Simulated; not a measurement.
A run on TaO$_{2}$ that went wrong

Intended: TaO$_{2}$, PBE, plane waves and PAW. The input:

```yaml
crystal:
  lattice:
    - [5.007146, 0.0, 0.0]
    - [0.0, 5.007146, 0.0]
    - [0.0, 0.0, 2.876101]
  atoms:
    - { symbol: Ta, position: [0.0, 0.0, 1.4381] }
    - { symbol: Ta, position: [2.5036, 2.5036, 0.0] }
    - { symbol: O, position: [3.5787, 1.4284, 1.4381] }
    - { symbol: O, position: [1.4284, 3.5787, 1.4381] }
    - { symbol: O, position: [1.0752, 1.0752, 0.0] }
    - { symbol: O, position: [3.932, 3.932, 0.0] }
basis:
  ecutwfc: 420
kpoints:
  mp_grid: { grid: [4, 4, 8] }
hamiltonian:
  xc: pbe
scf:
  occupations: { method: gaussian, width: 0.1 }
  max_iter: 59
output:
  forces: true
  stress: true
  eigenvalues: true
```

Command:

```bash
dft run input.yaml --threads 1 --pin off --max-ram 2560MiB --backend cpu --events-out ev --progress --plain --runs-dir out
```

From the log (HF is the Harris–Foulkes energy, dr2 the density residual in eV):

```text
Pseudopotential: Ta, paw, valence charge 13, recommended cutoff 420 eV (normal)
Pseudopotential: O, paw, valence charge 6, recommended cutoff 420 eV (normal)
Crystal: 6 atoms, lattice volume = 72.108 Å³
Basis set: ecut = 420 eV, 1413 PW (Γ), exchange–correlation on 72×72×40 points (8 copies of the dense FFT grid, shifted against one another)
Bands: 31, of which v1, the nominal top of the filled ones, is band 25 counted from 1 (24 counted from 0)
Symmetry: 2 space group operations
Space group: Cm (ITA 8), of the structure as read, at distance tolerance 4.2e-5 Å
k-points: 44 of 128 (time reversal used)
Initial density: superposition of atomic densities, corrected by the library's trained network
SCF iter   1: HF=-22049.788828 eV  Δρ=6.97e-2  dr2=2.21e0
SCF iter   2: HF=-22049.394529 eV  Δρ=3.43e-2  dr2=8.05e-1
SCF iter   3: HF=-22049.201909 eV  Δρ=5.61e-3  dr2=2.17e-2
SCF iter   4: HF=-22049.207075 eV  Δρ=2.57e-3  dr2=6.11e-3
   ...
SCF iter   7: HF=-22049.207221 eV  Δρ=4.07e-5  dr2=1.01e-6
SCF iter   8: HF=-22049.207222 eV  Δρ=1.83e-5  dr2=2.17e-7
SCF iter   9: F=-22049.207222 eV  HF=-22049.207222 eV  Δρ=3.61e-6  dr2=1.23e-8
SCF 1 converged in 9 iterations: F = -22049.207222 eV  dr2 = 1.23e-8
SCF converged after 9 iterations
Free energy (F): -22049.207222 eV
E sigma→0 (E₀):  -22049.195515 eV
Entropy (-TS):   -0.023413 eV (-3.902 meV/atom)
Fermi energy:    14.074516 eV
--- Forces (eV/Å), atoms counted from 1 ---
  atom   1  Ta    -0.14271895    -0.14271895    86.09533513
  atom   2  Ta     0.10917490     0.10917490   -81.95923100
  atom   3  O     40.23102863   -40.29932863    41.01897243
  atom   4  O    -40.29932863    40.23102863    41.01897243
  atom   5  O     48.07868465    48.07868465   -40.39900604
  atom   6  O    -47.97683789   -47.97683789   -45.77514222
--- Stress (GPa, compression-positive) ---
      154.513327       9.192073       0.784797
        9.192073     154.513327       0.784797
        0.784797       0.784797     982.387998
  P = ⅓ Tr σ = 430.4716 GPa (4304.716 kbar)
```

Task: What is the cause?
A. Fixed occupations on a metal
B. A functional's name that the program doesn't know
C. An SCF threshold too tight for the iterations allowed
D. A key that the program doesn't know
E. Cartesian positions typed as fractional ones

Result: E. The positions, taken modulo the cell, no longer form the crystal. The cure is fractional positions.

The change to the input (which also takes the mesh and iteration limit of the reference run):

```diff
 crystal:
   atoms:
-    - { symbol: Ta, position: [0.0, 0.0, 1.4381] }
-    - { symbol: Ta, position: [2.5036, 2.5036, 0.0] }
-    - { symbol: O, position: [3.5787, 1.4284, 1.4381] }
-    - { symbol: O, position: [1.4284, 3.5787, 1.4381] }
-    - { symbol: O, position: [1.0752, 1.0752, 0.0] }
-    - { symbol: O, position: [3.932, 3.932, 0.0] }
+    - { symbol: Ta, position: [0.0, 0.0, 0.5] }
+    - { symbol: Ta, position: [0.5, 0.5, 0.0] }
+    - { symbol: O, position: [0.714724, 0.285276, 0.5] }
+    - { symbol: O, position: [0.285276, 0.714724, 0.5] }
+    - { symbol: O, position: [0.214724, 0.214724, 0.0] }
+    - { symbol: O, position: [0.785276, 0.785276, 0.0] }
 kpoints:
-  mp_grid: { grid: [4, 4, 8] }
+  mp_grid: { grid: [8, 8, 12] }
 scf:
-  max_iter: 59
```

With the mended input the run converges and gives a pressure of -1.12 GPa, a largest force of 0.078 eV/Å, no gap. The faulty run's energy lay 15.09 eV per atom higher.

The mended run took 24 s on 1 thread of Intel(R) Xeon(R) Processor @ 2.50GHz (Skylake/Cascade Lake) (shared host), peak memory 0.46 GiB.